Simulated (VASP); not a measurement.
Crystal: Te2Pd (Merenskyite).

```
CELL_PARAMETERS angstrom
4.03650 0.00000 0.00000
-2.01825 3.49571 0.00000
0.00000 0.00000 5.12620
ATOMIC_POSITIONS crystal
Te 0.66667 0.33333 0.75000
Te 0.33333 0.66667 0.25000
Pd 0.00000 0.00000 0.00000
```

| Property | Result |
| --- | --- |
| Program | VASP 6.6.1 |
| Task | relaxation of cell and atoms |
| Functional | PBE |
| Potentials or basis | VASP PAW PBE potentials, release 64 (Te, Pd) |
| Cutoff | 600 eV |
| k mesh | 8 × 8 × 5 |
| Occupations | fermi-dirac, width 0.05 eV |
| Spin | no spin polarisation |

At the start: pressure 6.7 GPa; volume 24.11 Å³/atom.

Question: Where does the relaxation end?

Answer: Over 11 steps the energy falls by 41.7 meV/atom and the volume is 25.27 Å³/atom (+4.8 %); space group P-3m1 (No. 164, to 0.05 Å).

The path:
```
step  energy change (eV)  largest force (eV/Å)  pressure (GPa)  volume (Å³)
   1              0.0000                0.9434            6.72        72.33
   2              0.0204                0.4126           -5.76        83.43
   3             -0.1149                0.1851           -0.35        77.28
   4             -0.1149                0.1976           -0.23        77.18
   5             -0.1188                0.1576           -0.17        76.90
   6             -0.1244                0.0409            0.04        76.07
   7             -0.1244                0.0286            0.07        75.98
   8             -0.1247                0.0100           -0.21        76.11
   9             -0.1247                0.0089           -0.20        76.10
  10             -0.1250                0.0063           -0.10        75.93
  11             -0.1251                0.0049           -0.03        75.81
```

Final structure:
```
Te Pd
1.0
     4.09893    0.00000    0.00000
    -2.04946    3.54978    0.00000
     0.00000    0.00000    5.21042
Te Pd
2 1
Direct
  0.66667 0.33333 0.73730
  0.33333 0.66667 0.26270
  0.00000 0.00000 0.00000
```

Cost: the PBE cell relaxation behind this (3 atoms in its input) took 3.4 min on one MPI rank of AMD EPYC 9R14 (Zen 4). Launch command: `mpirun -np 1 vasp_std > vasp.out`. The host was shared with other jobs, which can slow a run.
